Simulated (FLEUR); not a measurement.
TiNb: equation of state with LDA

Crystal: TiNb.

```xyz
2
Lattice="1.6410 -2.3180 0.0000 1.6410 2.3180 0.0000 0.0000 0.0000 4.6459" Properties=species:S:1:pos:R:3 pbc="T T T"
Nb    0.0000    0.0000    0.0000
Ti    1.6410    0.0000    2.3230
```

The cell comes from a database or a generator and needn't be the stable form of this composition.

```yaml
Program: FLEUR MaX-R8.1 (later development tree)
Task: equation of state
Functional: LDA
Potentials_or_basis: all-electron
Basis: FLAPW
Kmax: 4.1 1/bohr
k_mesh: 10 × 10 × 6
Occupations: fermi-dirac, width 0.05 eV
Spin: no spin polarisation
```

```json
{
 "Equilibrium volume": "16.40 Å³/atom (rough: see the caveat)",
 "Bulk modulus at fixed shape and positions": "154 GPa (rough)"
}
```

Energy against volume, from the lowest point:
| volume (Å³/atom) | energy (meV/atom) |
| --- | --- |
| 16.612 | 0.00 |
| 16.966 | 7.67 |
| 17.673 | 41.22 |
| 18.380 | 95.47 |
| 18.733 | 129.21 |

Caveat: the minimum lies near or beyond the end of the volumes run; the cell was scaled at fixed shape and fractional positions, which overstates the stiffness of a crystal with free parameters, most of all of layers and chains.
